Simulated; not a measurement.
## MgAl2S4 — ³³S NMR of the central transition

Cell: a computed structure from the Materials Project (it need not be an observed phase), taken as it stands.

Space group Fd-3m:1 (No. 227); a = 10.1767 Å.

| site | Wyckoff | site symmetry | x | y | z |
| --- | --- | --- | --- | --- | --- |
| Mg | 8a | -43m | 0.7500 | 0.7500 | 0.2500 |
| Al | 16d | .-3m | 0.3750 | 0.1250 | 0.8750 |
| S | 32e | .3m | 0.6131 | 0.8869 | 0.1131 |

One atom of each set is listed; the run and its k-mesh use a cell of 14 atoms with edges of 7.20, 7.20, 7.20 Å.

Method: Kohn–Sham DFT, PBE, plane waves and PAW, scalar-relativistic, 420 eV cutoff, Γ-centred 5×5×5 k-points, Fermi–Dirac smearing 0.02 eV.

³³S has I = 3/2 and Q = -69.40 mb (Pyykkö 2018); at 18.8 T its Larmor frequency is ν₀ = 61.5 MHz. Only the quadrupole interaction is simulated: positions count from each site's isotropic chemical shift, and J coupling is left out, as are shift anisotropy and dipolar coupling, which fast spinning averages.

(1) What does the ³³S spectrum (fast magic-angle spinning) show for each site?

Results:

(1) 

```json
{"site": "S", "first shell": "1 Mg at 2.41 Å, 3 Al at 2.43 Å", "C_Q (MHz)": "2.64", "η": "0.00", "P_Q (MHz)": "2.64", "δ_QIS (ppm)": "-46.0", "breadth (kHz)": "6.06"}
```

δ_QIS = −(ν_Q²/30ν₀²)[I(I+1) − 3/4](1 + η²/3) × 10⁶ ppm with ν_Q = 3|C_Q|/[2I(2I−1)]; it falls as 1/B₀² in ppm, and the breadth as 1/B₀ in kHz.

An axis of threefold or higher order runs through S, so V_zz lies along it and η is zero.

Run time: the run behind this (14 atoms in its input) took 9 s of wall time on one thread of Intel Xeon 6975P-C (Granite Rapids). Launch command: `dft run input.yaml --threads 1 --pin off --max-ram 2560MiB --backend cpu --events-out ev --progress --plain --runs-dir out`. The host was shared, so the time is rough. The program was a development build.
